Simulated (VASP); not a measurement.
# InTe (Pm-3m) in VASP: a series of runs, part 2 of 2

VASP 6.6.1. The steps go on from the part before.

**4. Single point, PBE, spin-orbit coupling, no magnetisation**

Contents of INCAR:

```
SYSTEM = InTe
  PREC = Normal
  ENCUT = 400
  EDIFF = 1E-7
  ISMEAR = 0
  SIGMA = 0.02
  LREAL = .False.
  LASPH = .True.
  NELM = 100
  ALGO = Normal
  ISIF = 2
  LWAVE = .False.
  LCHARG = .False.
  LNONCOLLINEAR = .True.
  MAGMOM = 0 0 0 0 0 0
  LORBIT = 11
  LSORBIT = .True.
  GGA_COMPAT = .False.
  GGA = PE
  NBANDS = 35
```

Contents of KPOINTS:

```
Automatic mesh
0
Gamma
  6 6 6
  0 0 0
```

Contents of POSCAR:

```
InTe
1.0
    3.8823560000      0.0000000000      0.0000000000
    0.0000000000      3.8823560000      0.0000000000
    0.0000000000      0.0000000000      3.8823560000
Te In
1 1
Direct
    0.5000000000      0.5000000000      0.5000000000
    0.0000000000      0.0000000000      0.0000000000
```

Potentials or basis: VASP PAW PBE potentials, release 64 (Te, In_d).

On the command line:

```console
cat potpaw_PBE.64/Te/POTCAR potpaw_PBE.64/In_d/POTCAR > POTCAR
mpirun -np 1 vasp_ncl > vasp.out
```

OUTCAR:

```text
SYSTEM = InTe
   PREC = Normal
   ENCUT = 400
   EDIFF = 1E-7
   ISMEAR = 0
   LREAL = .False.
   LASPH = .True.
   NELM = 100
   ISIF = 2
   LNONCOLLINEAR = .True.
   LORBIT = 11
   LSORBIT = .True.
   GGA = PE

 Found     20 irreducible k-points:

 Following reciprocal coordinates:
            Coordinates               Weight
  0.000000  0.000000  0.000000      1.000000
  0.166667  0.000000  0.000000      6.000000
  0.333333  0.000000  0.000000      6.000000
  0.500000  0.000000  0.000000      3.000000
  0.166667  0.166667  0.000000     12.000000
  0.333333  0.166667  0.000000     24.000000
   k-points           NKPTS =     20   k-points in BZ     NKDIM =     20   number of bands    NBANDS=     35
   number of dos      NEDOS =    301   number of ions     NIONS =      2
   total plane-waves  NPLWV =   8000
   dimension x,y,z NGX =    20 NGY =   20 NGZ =   20
   dimension x,y,z NGXF=    40 NGYF=   40 NGZF=   40
   ions per type =               1   1
   NGX,Y,Z   is equivalent  to a cutoff of   8.56,  8.56,  8.56 a.u.
   NGXF,Y,Z  is equivalent  to a cutoff of  17.13, 17.13, 17.13 a.u.
 SYSTEM =  InTe
   PREC   = normal    normal or accurate (medium, high low for compatibility)
   ISTART =      0    job   : 0-new  1-cont  2-samecut
   ICHARG =      2    charge: 1-file 2-atom 10-const
   ISPIN  =      1    spin polarized calculation?
   LNONCOLLINEAR =      T non collinear calculations
   LSORBIT =      T    spin-orbit coupling
   LASPH  =      T    aspherical Exc in radial PAW
   ENCUT  =  400.0 eV  29.40 Ry    5.42 a.u.   6.33  6.33  6.33*2*pi/ulx,y,z
   NELM   =    100;   NELMIN=  2; NELMDL= -5     # of ELM steps
   EDIFF  = 0.1E-06   stopping-criterion for ELM
   LREAL  =      F    real-space projection
   EDIFFG = 0.1E-05   stopping-criterion for IOM
   NSW    =      0    number of steps for IOM
   IBRION =     -1    ionic relax: 0-MD 1-quasi-New 2-CG
   NFREE  =      0    steps in history (QN), initial steepest desc. (CG)
   ISIF   =      2    stress and relaxation
   ISYM   =      2    0-nonsym 1-usesym 2-fastsym
   POTIM  = 0.5000    time-step for ionic-motion
   TEBEG  =    0.0;   TEEND  =   0.0 temperature during run
   PSTRESS=    0.0 pullay stress
   NELECT =      19.0000    total number of electrons
   NUPDOWN=      -1.0000    fix difference up-down
   EMIN   =  10.00;   EMAX   =-10.00  energy-range for DOS
   EFERMI =   0.00;   METHOD = LEGACY
   ISMEAR =     0;   SIGMA  =   0.02  broadening in eV -4-tet -1-fermi 0-gaus
   EFERMI_NEDOS =   21; number of points for ismear=-14 and -15
   IALGO  =     38    algorithm
   IMIX   =      4    mixing-type and parameters
     AMIX     =   0.40;   BMIX     =  1.00
     AMIX_MAG =   1.60;   BMIX_MAG =  1.00
  volume/ion in A,a.u.               =      29.26       197.45
  Fermi-wavevector in a.u.,A,eV,Ry     =   1.125202  2.126324 17.226072  1.266081
  Thomas-Fermi vector in A             =   2.261878
   LORBIT       =     11    0 simple, 1 ext, 2 COOP (PROOUT), +10 PAW based schemes
   GGA     = PE    functional components
   LHFCALC =     F    Hartree Fock is set to
   AEXX    =    0.0000 exact exchange contribution
   IVDW    =     0    specifies the selected vdW correction
   LEPSILON=     F    determine dielectric tensor
   LRPA    =     F    only Hartree local field effects (RPA)
 Gauss-broadening in eV      SIGMA  =   0.02
  energy-cutoff  :      400.00
  volume of cell :       58.52
 maximum number of plane-waves:      2160
   NGX = 13   NGY = 13   NGZ = 13

 number of electron      19.0000021 magnetization      -0.0000000     -0.0000000     -0.0000000

 number of electron      19.0000021 magnetization       0.0000000      0.0000000      0.0000000

 number of electron      19.0000021 magnetization      -0.0000000     -0.0000000      0.0000000

[... 16 lines left out ...]
 Fermi energy:         6.7626163201

 k-point     1 :       0.0000    0.0000    0.0000
  band No.  band energies     occupation
      1      -8.1601      1.00000
      2      -8.1601      1.00000
      3      -8.1601      1.00000
      4      -8.1601      1.00000
      5      -7.3209      1.00000
      6      -7.3209      1.00000
[... 193 lines left out ...]
     30      15.9556      0.00000
     31      16.2098      0.00000

 [... further k-points ...]

 [bands above 31 left out]

------------------------ aborting loop because EDIFF is reached ----------------------------------------

  FORCE on cell =-STRESS in cart. coord.  units (eV):
  Direction    XX          YY          ZZ          XY          YZ          ZX
  --------------------------------------------------------------------------------------
  -------------------------------------------------------------------------------------
  Total       -0.0110196     -0.0110196     -0.0110196     -0.0000000      0.0000000     -0.0000000
  in kB       -0.3017095     -0.3017095     -0.3017095     -0.0000000      0.0000000     -0.0000000
  external PRESSURE =      -0.3017095 kB  Pullay stress =       0.0000000 kB

 VOLUME and BASIS-vectors are now :
 -----------------------------------------------------------------------------
  energy-cutoff  :      400.00
  volume of cell :       58.52
      direct lattice vectors                 reciprocal lattice vectors
     3.882356000  0.000000000  0.000000000     0.257575555  0.000000000  0.000000000
     0.000000000  3.882356000  0.000000000     0.000000000  0.257575555  0.000000000
     0.000000000  0.000000000  3.882356000     0.000000000  0.000000000  0.257575555

 POSITION                                       TOTAL-FORCE (eV/Angst)
 -----------------------------------------------------------------------------------
      1.94118      1.94118      1.94118         0.000000      0.000000      0.000000
      0.00000      0.00000      0.00000         0.000000      0.000000      0.000000
 -----------------------------------------------------------------------------------
    total drift:                                0.000000      0.000000     -0.000000

  FREE ENERGIE OF THE ION-ELECTRON SYSTEM (eV)
  ---------------------------------------------------
  free  energy   TOTEN  =        -6.0506745224 eV

  energy  without entropy=       -6.0501023650  energy(sigma->0) =       -6.05038844

 Spin-Orbit-Coupling matrix elements

 Ion:    1  E_soc:     -0.2774516
 l=   1
     0.0000000    -0.0461674    -0.0461674
    -0.0461674     0.0000000    -0.0461674
    -0.0461674    -0.0461674     0.0000000
 l=   2
     0.0000000    -0.0000142     0.0000000    -0.0000142    -0.0000603
    -0.0000142     0.0000000    -0.0000453    -0.0000142    -0.0000151
     0.0000000    -0.0000453     0.0000000    -0.0000453     0.0000000
    -0.0000142    -0.0000142    -0.0000453     0.0000000    -0.0000151
    -0.0000603    -0.0000151     0.0000000    -0.0000151     0.0000000
 l=   3
     0.0000000     0.0000000     0.0000000     0.0000000     0.0000000     0.0000000     0.0000000
     0.0000000     0.0000000     0.0000000     0.0000000     0.0000000     0.0000000     0.0000000
     0.0000000     0.0000000     0.0000000     0.0000000     0.0000000     0.0000000     0.0000000
     0.0000000     0.0000000     0.0000000     0.0000000     0.0000000     0.0000000     0.0000000
     0.0000000     0.0000000     0.0000000     0.0000000     0.0000000     0.0000000     0.0000000
     0.0000000     0.0000000     0.0000000     0.0000000     0.0000000     0.0000000     0.0000000
     0.0000000     0.0000000     0.0000000     0.0000000     0.0000000     0.0000000     0.0000000

 Ion:    2  E_soc:     -0.0582699
 l=   1
     0.0000000    -0.0033525    -0.0033525
    -0.0033525     0.0000000    -0.0033525
    -0.0033525    -0.0033525     0.0000000
 l=   2
     0.0000000    -0.0013066     0.0000000    -0.0013066    -0.0050525
    -0.0013066     0.0000000    -0.0037894    -0.0013066    -0.0012631
     0.0000000    -0.0037894     0.0000000    -0.0037894     0.0000000
    -0.0013066    -0.0013066    -0.0037894     0.0000000    -0.0012631
    -0.0050525    -0.0012631     0.0000000    -0.0012631     0.0000000
 l=   3
     0.0000000     0.0000000     0.0000000     0.0000000     0.0000000     0.0000000     0.0000000
     0.0000000     0.0000000     0.0000000     0.0000000     0.0000000     0.0000000     0.0000000
     0.0000000     0.0000000     0.0000000     0.0000000     0.0000000     0.0000000     0.0000000
     0.0000000     0.0000000     0.0000000     0.0000000     0.0000000     0.0000000     0.0000000
     0.0000000     0.0000000     0.0000000     0.0000000     0.0000000     0.0000000     0.0000000
     0.0000000     0.0000000     0.0000000     0.0000000     0.0000000     0.0000000     0.0000000
     0.0000000     0.0000000     0.0000000     0.0000000     0.0000000     0.0000000     0.0000000

 total charge

# of ion       s       p       d       tot
------------------------------------------
    1        1.405   1.886   0.027   3.318
    2        1.031   0.340   9.861  11.232
--------------------------------------------------
tot          2.436   2.226   9.888  14.550

 magnetization (x)

# of ion       s       p       d       tot
------------------------------------------
    1       -0.000  -0.000   0.000  -0.000
    2        0.000   0.000   0.000   0.000
--------------------------------------------------
tot          0.000  -0.000   0.000   0.000

 magnetization (y)

# of ion       s       p       d       tot
------------------------------------------
    1       -0.000   0.000   0.000  -0.000
    2        0.000   0.000  -0.000   0.000
--------------------------------------------------
tot          0.000   0.000  -0.000   0.000

 magnetization (z)

# of ion       s       p       d       tot
------------------------------------------
    1        0.000  -0.000   0.000  -0.000
    2       -0.000   0.000  -0.000  -0.000
--------------------------------------------------
tot         -0.000  -0.000  -0.000  -0.000
```

OSZICAR:

```text
N       E                     dE             d eps       ncg     rms          rms(c)
DAV:   1     0.148244077206E+03    0.14824E+03   -0.68425E+03  1416   0.989E+02
DAV:   2     0.966659341627E+01   -0.13858E+03   -0.13171E+03  1448   0.282E+02
DAV:   3    -0.540803418190E+01   -0.15075E+02   -0.14707E+02  1684   0.103E+02
DAV:   4    -0.608749294532E+01   -0.67946E+00   -0.67772E+00  1696   0.214E+01
DAV:   5    -0.612785307258E+01   -0.40360E-01   -0.40355E-01  2181   0.493E+00    0.495E+00
DAV:   6    -0.605405991417E+01    0.73793E-01   -0.10503E-01  1922   0.430E+00    0.304E+00
DAV:   7    -0.605108966382E+01    0.29703E-02   -0.35057E-02  2104   0.121E+00    0.157E+00
DAV:   8    -0.605093573733E+01    0.15393E-03   -0.21154E-03  1717   0.348E-01    0.487E-01
DAV:   9    -0.605065353306E+01    0.28220E-03   -0.14444E-03  1938   0.398E-01    0.938E-02
DAV:  10    -0.605067124563E+01   -0.17713E-04   -0.18905E-04  1832   0.130E-01    0.403E-02
DAV:  11    -0.605067372364E+01   -0.24780E-05   -0.11665E-05  1975   0.233E-02    0.200E-02
DAV:  12    -0.605067435444E+01   -0.63079E-06   -0.11704E-06  1728   0.749E-03    0.554E-03
DAV:  13    -0.605067450867E+01   -0.15424E-06   -0.62428E-08  1375   0.202E-03    0.114E-03
DAV:  14    -0.605067452240E+01   -0.13724E-07   -0.21036E-08   950   0.183E-03
   1 F= -.60506745E+01 E0= -.60503884E+01  d E =-.572157E-03  mag=     0.0000    -0.0000     0.0000
```

stdout:

```text
POSCAR found type information on POSCAR TeIn
 POSCAR found :  2 types and       2 ions
 scaLAPACK will be used
 LDA part: xc-table for (Slater+PW92), standard interpolation
 POSCAR, INCAR and KPOINTS ok, starting setup
 FFT: planning ... GRIDC
 FFT: planning ... GRID_SOFT
 FFT: planning ... GRID
 WAVECAR not read
 entering main loop
```

The run converged, but some of its settings lie outside the range that counts as converged, so its numbers aren't taken as properties of the crystal.

Results:

* Free energy: -6.0507 eV
* Pressure: 0.0 GPa
* Valence electrons inside the program's atomic spheres: Te 3.32; In 11.23

**5. Single point, PBE, spin-orbit coupling, no magnetisation**

Changes to INCAR since step 4:

```diff
@@ -1,3 +1,3 @@
 SYSTEM = InTe
-  PREC = Normal
+  PREC = Accurate
   ENCUT = 400
@@ -7,3 +7,3 @@
   LREAL = .False.
-  LASPH = .True.
+  LASPH = .False.
   NELM = 100
```

KPOINTS is that of step 4.

POSCAR is that of step 4.

On the command line:

```console
cat potpaw_PBE.64/Te/POTCAR potpaw_PBE.64/In_d/POTCAR > POTCAR
mpirun -np 1 vasp_ncl > vasp.out
```

These settings aren't checked as converged: the numbers below hold their error.

Results:

* Free energy: -6.0506 eV
* Pressure: 0.0 GPa
* Valence electrons inside the program's atomic spheres: Te 3.32; In 11.23
